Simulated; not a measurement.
MnSe: the effect of functional

MnSe:

```
Se Mn
1.0
     0.00000    2.89047    2.89047
     2.89047    0.00000    2.89047
     2.89047    2.89047    0.00000
Se Mn
1 1
Cartesian
  4.3357 4.3357 4.3357
  0.0000 0.0000 0.0000
```

The cell isn't the ideal one: volume scaled by 0.98.

Alike in all runs:

| Item | Value |
| --- | --- |
| Program | unnamed code |
| Task | single point |
| Potentials or basis | built-in PAW |
| k mesh | 8 × 8 × 8 |
| Occupations | fermi-dirac, width 0.05 eV |
| Spin | collinear spin, ferromagnetic start |
| Starting moments | [0.0, 4.0] μB |

```csv
functional,cutoff,pressure (GPa),moment (μB)
LDA,420 eV (not typed: the program's choice for these potentials),-2.6,4.73
PBE,420 eV (not typed: the program's choice for these potentials),?,?
PBEsol,420 eV (not typed: the program's choice for these potentials),0.6,4.84
r2SCAN,500 eV (not typed: the program's choice for these potentials),4.7,5.00
```

**Question.** What does the run with functional PBE give?

**Answer.** Pressure 3.7 GPa; moment 4.86 μB.

Caveats: a cell with one magnetic atom can't hold antiferromagnetic order, which such compounds often take; the PAW data sets come from PBE, with cores solved anew for the run's functional, which leaves a small shift of forces and pressure (some runs); the magnetic or orbital state may not be the lowest (some runs).

Wall time of the runs with 2 atoms in the input: PBEsol single point, 4.7 s; LDA single point, 4.8 s; PBE single point, 5 s; r2SCAN single point, 14 s. They ran on 2 threads of Arm Neoverse V1. Launch command: `dft run input.yaml --threads 2 --pin off --max-ram 5632MiB --backend cpu --events-out ev --progress --plain --runs-dir out`. Each time covers all that its run computed. The hosts were shared, and the program was a development build.
